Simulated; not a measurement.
The system is AlAu.

```
CELL_PARAMETERS angstrom
3.22394 0.00000 0.00000
0.00000 3.22394 0.00000
0.00000 0.00000 3.22394
ATOMIC_POSITIONS crystal
Au 0.50000 0.50000 0.50000
Al 0.00000 0.00000 0.00000
```

The cell comes from a database or a generator and needn't be the stable form of this composition.

Base run:

```yaml
Program: an electronic-structure code
Functional: LDA
Potentials_or_basis: all-electron LAPW, scalar-relativistic
Cutoff: 207 eV
Density_cutoff: 829 eV
Basis_error_allowed: 0.001 eV/atom
k_mesh: 8 × 8 × 8
Occupations: fermi-dirac, width 0.05 eV
Spin: no spin polarisation
```

Its results: pressure -7.9 GPa.

The run is repeated on the same cell with these changes: functional from LDA to r2SCAN. What comes out?

Pressure -4.8 GPa.

Not every run made on this cell is shown here.

Wall time of the runs with 2 atoms in the input: LDA band structure, 9.7 s; r2SCAN band structure, 13 s. They ran on one thread of Arm Neoverse V1. This isn't a like-for-like benchmark. The hosts were shared with other jobs. The program was a development build.
